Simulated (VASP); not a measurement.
# GaAgS2 (Cc) in VASP: a series of runs

One crystal, GaAgS2, is run at these levels: PBEsol; tasks: single point.

All numbers are computed with VASP 6.6.1; they aren't measurements. Logs are shortened: lines on timing, memory, paths and dates and some standing lists are left out, and cuts for length are marked.

### 1 The structure

Symmetry: Cc, No. 9, monoclinic system. Conventional cell: a = 8.133 Å, b = 8.134 Å, c = 6.595 Å, α = 90.00°, β = 127.99°, γ = 90.00°. Ag (site symmetry 1) has 4 S at 2.55 to 2.56 Å as nearest neighbours. Ga (site symmetry 1) has 4 S at 2.29 Å as nearest neighbours. Around S (site symmetry 1) lie 2 Ga at 2.29 Å and 2 Ag at 2.55 to 2.56 Å. S (site symmetry 1) has 2 Ga at 2.29 Å and 2 Ag at 2.55 Å as nearest neighbours.

The cell comes from a database or a generator and needn't be the stable form of this composition.

### 2 Single point, PBEsol

Input file INCAR:

```
SYSTEM = GaAgS2
ALGO = Normal ; EDIFF = 1E-7
ENCUT = 520 ; GGA = PS
ISIF = 2 ; ISMEAR = 0
LASPH = .TRUE. ; LCHARG = .FALSE.
LREAL = .FALSE. ; LWAVE = .FALSE.
NELM = 80 ; PREC = Accurate
SIGMA = 0.02
```

Input file KPOINTS:

```
k-points
0
G
  5 5 5
  0 0 0
```

Input file POSCAR:

```
GaAgS2
5.7513
    0.707048244449     -0.707162836785      0.000000000000
    0.707048244449      0.707162836785      0.000000000000
   -0.705792750022      0.000000000000      0.903662003773
Ag Ga S
2 2 4
Direct
    0.1181659700      0.8722514400      0.5060386900
    0.8722514400      0.1181659700      0.0060386900
    0.6187343100      0.3692767100      0.5062666500
    0.3692767100      0.6187343100      0.0062666500
    0.7039799700      0.9945745200      0.2548551900
    0.4960802500      0.2829368300      0.7578384600
    0.9945745200      0.7039799700      0.7548551900
    0.2829368300      0.4960802500      0.2578384600
```

Potentials or basis: VASP PAW PBE potentials, release 64 (Ag, Ga_d, S).

Started as:

```console
$ cat potpaw_PBE.64/Ag/POTCAR potpaw_PBE.64/Ga_d/POTCAR potpaw_PBE.64/S/POTCAR > POTCAR
$ mpirun -np 1 vasp_std > vasp.out
```

OUTCAR:

```text
SYSTEM = GaAgS2
   EDIFF = 1E-7
   ENCUT = 520
   GGA = PS
   ISIF = 2
   ISMEAR = 0
   LASPH = .TRUE.
   LREAL = .FALSE.
   NELM = 80
   PREC = Accurate

 ion  position               nearest neighbor table
   1  0.118  0.872  0.506-   5 2.55   6 2.55   8 2.55   7 2.56
   2  0.872  0.118  0.006-   7 2.55   8 2.55   6 2.55   5 2.56
   3  0.619  0.369  0.506-   5 2.29   8 2.29   6 2.29   7 2.29
   4  0.369  0.619  0.006-   7 2.29   6 2.29   8 2.29   5 2.29
   5  0.704  0.995  0.255-   3 2.29   4 2.29   1 2.55   2 2.56
   6  0.496  0.283  0.758-   4 2.29   3 2.29   1 2.55   2 2.55
   7  0.995  0.704  0.755-   4 2.29   3 2.29   2 2.55   1 2.56
   8  0.283  0.496  0.258-   3 2.29   4 2.29   2 2.55   1 2.55

  LATTYP: Found a base centered monoclinic cell.
 ALAT       =     8.1328931366
 B/A-ratio  =     1.0001620715
 C/A-ratio  =     0.8108532940
 COS(beta)  =    -0.6155394096

  Lattice vectors:

 A1 = (   4.0664465683,  -4.0671056232,   0.0000000000)
 A2 = (   4.0664465683,   4.0671056232,   0.0000000000)
 A3 = (  -4.0592258432,   0.0000000000,   5.1972312823)

Analysis of symmetry for initial positions (statically):
=====================================================================
 Subroutine PRICEL returns:
 Original cell was already a primitive cell.

 Routine SETGRP: Setting up the symmetry group for a
 base centered monoclinic supercell.

 Subroutine GETGRP returns: Found  2 space group operations
 (whereof  1 operations were pure point group operations)
 out of a pool of  4 trial point group operations.

The static configuration has the point symmetry C_1 .
 The point group associated with its full space group is C_1h.

Analysis of symmetry for dynamics (positions and initial velocities):
=====================================================================
 Subroutine PRICEL returns:
 Original cell was already a primitive cell.

 Routine SETGRP: Setting up the symmetry group for a
 base centered monoclinic supercell.

 Subroutine GETGRP returns: Found  2 space group operations
 (whereof  1 operations were pure point group operations)
 out of a pool of  4 trial point group operations.

The dynamic configuration has the point symmetry C_1 .
 The point group associated with its full space group is C_1h.

 Subroutine INISYM returns: Found  2 space group operations
 (whereof  1 operations are pure point group operations),
 and found     1 'primitive' translations

----------------------------------------------------------------------------------------

                                     Primitive cell

  volume of cell :     171.9106

  direct lattice vectors                    reciprocal lattice vectors
     4.066446568 -4.067105623  0.000000000     0.122957474 -0.122937550  0.096034240
     4.066446568  4.067105623  0.000000000     0.122957474  0.122937550  0.096034240
    -4.059225843  0.000000000  5.197231282     0.000000000  0.000000000  0.192410140

  length of vectors
     5.751289929  5.751289929  6.594583190     0.198632215  0.198632215  0.192410140

  position of ions in fractional coordinates (direct lattice)
     0.118165970  0.872251440  0.506038690
     0.872251440  0.118165970  0.006038690
     0.618734310  0.369276710  0.506266650
     0.369276710  0.618734310  0.006266650
     0.703979970  0.994574520  0.254855190
     0.496080250  0.282936830  0.757838460
     0.994574520  0.703979970  0.754855190
     0.282936830  0.496080250  0.257838460

  ion indices of the primitive-cell ions
   primitive index   ion index
                 1           1
                 2           2
                 3           3
                 4           4
                 5           5
                 6           6
                 7           7
                 8           8

----------------------------------------------------------------------------------------

 KPOINTS: k-points

Automatic generation of k-mesh.
 Grid dimensions read from file:
 generate k-points for:    5    5    5

 Generating k-lattice:

  Cartesian coordinates                     Fractional coordinates (reciprocal lattice)
     0.024591495 -0.024587510  0.019206848     0.200000000  0.000000000 -0.000000000
     0.024591495  0.024587510  0.019206848     0.000000000  0.200000000 -0.000000000
     0.000000000  0.000000000  0.038482028     0.000000000  0.000000000  0.200000000

  Length of vectors
     0.039726443  0.039726443  0.038482028

  Shift w.r.t. Gamma in fractional coordinates (k-lattice)
     0.000000000  0.000000000  0.000000000

 Subroutine IBZKPT returns following result:
 ===========================================

 Found     39 irreducible k-points:

 Following reciprocal coordinates:
            Coordinates               Weight
  0.000000  0.000000  0.000000      1.000000
  0.200000  0.000000  0.000000      4.000000
  0.400000  0.000000 -0.000000      4.000000
  0.200000  0.200000 -0.000000      2.000000
  0.400000  0.200000 -0.000000      4.000000
 -0.400000  0.200000  0.000000      4.000000
[... 16 lines left out ...]
 -0.200000 -0.400000  0.200000      4.000000
 -0.200000 -0.200000  0.200000      2.000000
 [... further k-points ...]
   k-points           NKPTS =     39   k-points in BZ     NKDIM =     39   number of bands    NBANDS=     43
   number of dos      NEDOS =    301   number of ions     NIONS =      8
   total plane-waves  NPLWV = 115200
   dimension x,y,z NGX =    48 NGY =   48 NGZ =   50
   dimension x,y,z NGXF=    96 NGYF=   96 NGZF=  100
   ions per type =               2   2   4
   NGX,Y,Z   is equivalent  to a cutoff of  13.87, 13.87, 12.60 a.u.
   NGXF,Y,Z  is equivalent  to a cutoff of  27.75, 27.75, 25.21 a.u.
 SYSTEM =  GaAgS2
   PREC   = accura    normal or accurate (medium, high low for compatibility)
   ISTART =      0    job   : 0-new  1-cont  2-samecut
   ICHARG =      2    charge: 1-file 2-atom 10-const
   ISPIN  =      1    spin polarized calculation?
   LNONCOLLINEAR =      F non collinear calculations
   LSORBIT =      F    spin-orbit coupling
   LASPH  =      T    aspherical Exc in radial PAW
   ENCUT  =  520.0 eV  38.22 Ry    6.18 a.u.  10.69 10.69 12.26*2*pi/ulx,y,z
   NELM   =     80;   NELMIN=  2; NELMDL= -5     # of ELM steps
   EDIFF  = 0.1E-06   stopping-criterion for ELM
   LREAL  =      F    real-space projection
   EDIFFG = 0.1E-05   stopping-criterion for IOM
   NSW    =      0    number of steps for IOM
   IBRION =     -1    ionic relax: 0-MD 1-quasi-New 2-CG
   NFREE  =      0    steps in history (QN), initial steepest desc. (CG)
   ISIF   =      2    stress and relaxation
   ISYM   =      2    0-nonsym 1-usesym 2-fastsym
   POTIM  = 0.5000    time-step for ionic-motion
   TEBEG  =    0.0;   TEEND  =   0.0 temperature during run
   PSTRESS=    0.0 pullay stress
   NELECT =      72.0000    total number of electrons
   NUPDOWN=      -1.0000    fix difference up-down
   EMIN   =  10.00;   EMAX   =-10.00  energy-range for DOS
   EFERMI =   0.00;   METHOD = LEGACY
   ISMEAR =     0;   SIGMA  =   0.02  broadening in eV -4-tet -1-fermi 0-gaus
   EFERMI_NEDOS =   21; number of points for ismear=-14 and -15
   IALGO  =     38    algorithm
   IMIX   =      4    mixing-type and parameters
     AMIX     =   0.40;   BMIX     =  1.00
     AMIX_MAG =   1.60;   BMIX_MAG =  1.00
  volume/ion in A,a.u.               =      21.49       145.01
  Fermi-wavevector in a.u.,A,eV,Ry     =   1.224855  2.314641 20.412422  1.500271
  Thomas-Fermi vector in A             =   2.359915
   LORBIT       =      0    0 simple, 1 ext, 2 COOP (PROOUT), +10 PAW based schemes
   GGA     = PS    functional components
   LHFCALC =     F    Hartree Fock is set to
   AEXX    =    0.0000 exact exchange contribution
   IVDW    =     0    specifies the selected vdW correction
   LEPSILON=     F    determine dielectric tensor
   LRPA    =     F    only Hartree local field effects (RPA)
 non-spin polarized calculation
 Gauss-broadening in eV      SIGMA  =   0.02
  energy-cutoff  :      520.00
  volume of cell :      171.91
 maximum number of plane-waves:      4648
 NGX is ok and might be reduce to    48
   NGX = 21   NGY = 21   NGZ = 25

 number of electron      72.0000014 magnetization

 Free energy of the ion-electron system (eV)
  ---------------------------------------------------
  ext. energy  EPLUGINS =         0.00000000
  ---------------------------------------------------
  free energy    TOTEN  =       -34.92897348 eV

  energy without entropy =      -34.92897348  energy(sigma->0) =      -34.92897348

 E-fermi :   3.9620     XC(G=0):  -9.8786

 val. band max:        3.8802833957   @ k =   0.0000   0.0000   0.0000
 cond. band min:       4.8645571006   @ k =   0.0000   0.0000   0.0000
 fundamental gap:      0.9842737050
 Fermi energy:         3.9619958288

 k-point     1 :       0.0000    0.0000    0.0000
  band No.  band energies     occupation
      1     -11.0296      2.00000
      2     -11.0278      2.00000
      3     -11.0277      2.00000
      4     -10.8314      2.00000
      5     -10.8137      2.00000
      6     -10.8137      2.00000
[... 35 lines left out ...]
     42       8.8306      0.00000
     43       9.4360      0.00000

 k-point     2 :       0.2000    0.0000    0.0000
  band No.  band energies     occupation
      1     -11.0325      2.00000
      2     -11.0280      2.00000
      3     -11.0194      2.00000
      4     -10.8484      2.00000
      5     -10.8242      2.00000
      6     -10.8119      2.00000
[... 35 lines left out ...]
     42       8.7672      0.00000
     43       9.4084      0.00000

 k-point     3 :       0.4000    0.0000   -0.0000
  band No.  band energies     occupation
      1     -11.0353      2.00000
      2     -11.0310      2.00000
      3     -11.0002      2.00000
      4     -10.8887      2.00000
      5     -10.8271      2.00000
      6     -10.8096      2.00000
[... 919 lines left out ...]
      6     -10.8151      2.00000
[... 35 lines left out ...]
     42       9.0193      0.00000
     43       9.2572      0.00000

 k-point    24 :      -0.2000   -0.2000    0.2000
  band No.  band energies     occupation
      1     -11.0323      2.00000
      2     -11.0322      2.00000
      3     -11.0140      2.00000
      4     -10.8508      2.00000
      5     -10.8293      2.00000
      6     -10.8161      2.00000
[... 35 lines left out ...]
     42       9.0102      0.00000
     43       9.3921      0.00000

 [... further k-points ...]
[... 5 lines left out ...]
  --------------------------------------------------------------------------------------
  -------------------------------------------------------------------------------------
  Total       -1.9004062     -1.8953400     -1.2220883      0.0000000      0.0000000     -0.0006797
  in kB      -17.7114642    -17.6642476    -11.3896556      0.0000000      0.0000000     -0.0063344
  external PRESSURE =     -15.5884558 kB  Pullay stress =       0.0000000 kB

 VOLUME and BASIS-vectors are now :
 -----------------------------------------------------------------------------
  energy-cutoff  :      520.00
  volume of cell :      171.91
      direct lattice vectors                 reciprocal lattice vectors
     4.066446568 -4.067105623  0.000000000     0.122957474 -0.122937550  0.096034240
     4.066446568  4.067105623  0.000000000     0.122957474  0.122937550  0.096034240
    -4.059225843  0.000000000  5.197231282     0.000000000  0.000000000  0.192410140

 POSITION                                       TOTAL-FORCE (eV/Angst)
 -----------------------------------------------------------------------------------
      1.97335      3.06695      2.63000        -0.001797      0.001507      0.002811
      4.00297     -3.06695      0.03138        -0.001797     -0.001507      0.002811
      1.96264     -1.01457      2.63118         0.000163      0.001571      0.001945
      3.99226      1.01457      0.03257         0.000163     -0.001571      0.001945
      5.87257      1.18188      1.32454         0.195175     -0.201794      0.004350
      0.09159     -0.86688      3.93866        -0.193542     -0.183834     -0.009106
      3.84295     -1.18188      3.92316         0.195175      0.201794      0.004350
      2.12121      0.86688      1.34005        -0.193542      0.183834     -0.009106
 -----------------------------------------------------------------------------------
    total drift:                                0.000287     -0.000000     -0.000441

  FREE ENERGIE OF THE ION-ELECTRON SYSTEM (eV)
  ---------------------------------------------------
  free  energy   TOTEN  =       -34.9289734847 eV

  energy  without entropy=      -34.9289734847  energy(sigma->0) =      -34.92897348
```

Run time: 4.1 min. Hardware: 1 thread of AMD EPYC 9R45 (Zen 5), shared host; peak memory 0.44 GiB.

What came out:

- Free energy: -34.9290 eV
- Pressure: -1.6 GPa
- Largest force: 0.281 eV/Å
- Band gap on the k mesh: 0.98 eV, direct

Forces on the atoms (eV/Å):
```
Ag  -0.002  0.002  0.003
Ag  -0.002 -0.002  0.003
Ga   0.000  0.002  0.002
Ga   0.000 -0.002  0.002
S    0.195 -0.202  0.004
S   -0.194 -0.184 -0.009
S    0.195  0.202  0.004
S   -0.194  0.184 -0.009
```

Stress tensor (GPa, compression positive):
```
-1.77  0.00  0.00
 0.00 -1.77  0.00
 0.00  0.00 -1.14
```

Caveat: the PAW data sets were made with another functional, which shifts forces and pressure a little.

### 3 Single point, PBEsol

Input file run.py:

```python
from ase.calculators.vasp import Vasp
from ase.dft.bandgap import bandgap
from ase.io import read

atoms = read('GaAgS2.cif', primitive_cell=True, subtrans_included=False)
calc = Vasp(
    directory='calc',
    xc='pbesol',
    pp='PBE',
    setups='materialsproject',
    prec='Accurate',
    encut=520,
    ediff=1e-06,
    ismear=0,
    sigma=0.02,
    lreal=False,
    lasph=True,
    nelm=80,
    algo='Normal',
    isif=2,
    lwave=False,
    lcharg=False,
    kpts=[5, 5, 5],
    gamma=True,
)
atoms.calc = calc

print('energy (eV):', atoms.get_potential_energy())
print('free energy (eV):', atoms.get_potential_energy(force_consistent=True))
print('forces (eV/A):')
print(atoms.get_forces())
print('stress (eV/A^3, Voigt):', atoms.get_stress())
print('Fermi level (eV):', calc.get_fermi_level())
gap, top, bottom = bandgap(calc)
print('band gap (eV):', gap, 'from (spin, k, band)', top, 'to', bottom)
```

Input file GaAgS2.cif:

```cif
data_GaAgS2
_cell_length_a 8.13289314
_cell_length_b 8.13421125
_cell_length_c 6.59458319
_cell_angle_alpha 90.00000000
_cell_angle_beta 127.99112521
_cell_angle_gamma 90.00000000
_space_group_name_H-M_alt 'Cc'
_space_group_name_Hall 'C -2yc'
_space_group_IT_number 9
loop_
_space_group_symop_operation_xyz
'x,y,z'
'x,-y,z+1/2'
'x+1/2,y+1/2,z'
'x+1/2,-y+1/2,z+1/2'
loop_
_atom_site_label
_atom_site_type_symbol
_atom_site_symmetry_multiplicity
_atom_site_Wyckoff_symbol
_atom_site_fract_x
_atom_site_fract_y
_atom_site_fract_z
_atom_site_occupancy
Ag1 Ag 4 a 0.5047912950 0.3770427350 0.4939613100 1
Ga1 Ga 4 a 0.5059944900 0.8752712000 0.4937333500 1
S1 S 4 a 0.1507227550 0.1452972750 0.7451448100 1
S2 S 4 a 0.6104914600 0.8934282900 0.2421615400 1
```

Potentials or basis: VASP PAW PBE potentials, release 64 (Ag, Ga_d, S).

Started as:

```console
$ python run.py
```

Run time: 4.3 min. Hardware: 1 thread of AMD EPYC 9R45 (Zen 5), shared host; peak memory 0.44 GiB.

Results (log left out):

```yaml
Free_energy: -34.9290 eV
Pressure: -1.6 GPa
Largest_force: 0.280 eV/Å
Band_gap_on_the_k_mesh: 0.98 eV, direct
```

Forces on the atoms (eV/Å):
```
Ag   0.002 -0.002 -0.003
Ga   0.000  0.002 -0.002
S   -0.195  0.201 -0.004
S    0.193 -0.183  0.009
Ag   0.002  0.002 -0.003
Ga   0.000 -0.002 -0.002
S   -0.195 -0.201 -0.004
S    0.193  0.183  0.009
```

Stress tensor (GPa, compression positive):
```
-1.77  0.00  0.00
 0.00 -1.76  0.00
 0.00  0.00 -1.14
```

Levels at points of the mesh, in eV from the valence-band top:
| k point | band 32 | band 33 | band 34 | band 35 | band 36 | band 37 | band 38 | band 39 | band 40 | band 41 |
| --- | --- | --- | --- | --- | --- | --- | --- | --- | --- | --- |
| (0.00, 0.00, 0.00) | -1.83 | -1.67 | -0.28 | -0.28 | 0.00 | 0.98 | 2.69 | 3.39 | 4.62 | 4.95 |

Caveat: the PAW data sets were made with another functional, which shifts forces and pressure a little.

### 4 The reference run

An earlier run on the cell as given: functional PBE; potentials or basis VASP PAW PBE potentials, release 64 (Ag, Ga_d, S); cutoff 520 eV; k mesh 5 × 5 × 5; occupations fermi-dirac, width 0.05 eV; no spin polarisation.

- Pressure: 2.0 GPa
- Largest force: 0.204 eV/Å
- Band gap on the k mesh: 1.09 eV, direct
